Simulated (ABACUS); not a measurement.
A run of ABACUS 3.10.1 is set up as follows.

The input INPUT:

```
INPUT_PARAMETERS
suffix              Cu3Pd
calculation         scf
basis_type          pw
pseudo_dir          ./
symmetry            1
dft_functional      pbe
ecutwfc             105
pseudo_rcut         7
nspin               1
nbands              46
ks_solver           dav
smearing_method     fd
smearing_sigma      0.00367493
scf_thr             1e-08
scf_nmax            100
mixing_type         broyden
mixing_beta         0.7
cal_force           1
cal_stress          1
kpar                4
```

The input STRU:

```
ATOMIC_SPECIES
Pd 106.4200 Pd.upf
Cu 63.5460 Cu.upf

LATTICE_CONSTANT
1.8897261246

LATTICE_VECTORS
3.6900000000 0.0000000000 0.0000000000
0.0000000000 3.6900000000 0.0000000000
0.0000000000 0.0000000000 3.6900000000

ATOMIC_POSITIONS
Direct

Pd
0.0
1
0.0000000000 0.0000000000 0.0000000000 1 1 1

Cu
0.0
3
0.5000000000 0.5000000000 0.0000000000 1 1 1
0.5000000000 0.0000000000 0.5000000000 1 1 1
0.0000000000 0.5000000000 0.5000000000 1 1 1
```

KPT

```
K_POINTS
0
Gamma
5 5 5 0 0 0
```

Potentials or basis: PseudoDojo NC SR 0.5 PBE stringent, plane waves.

Launch:

```console
$ OMP_NUM_THREADS=1 mpirun -np 4 abacus > log
```

**Question.** Estimate the pressure.

**Answer.** 3.9 GPa.

**Question.** What does it give for the band gap on the k mesh?

**Answer.** None (metal or under the smearing width).

Caveat: this set's palladium file may shift the pressure by some GPa.

Timing: a run of the PBE single point behind this (4 atoms in its input) took 29 s of wall time on 4 MPI ranks of Intel Xeon Platinum 8259CL (Skylake/Cascade Lake). The host was shared with other jobs.
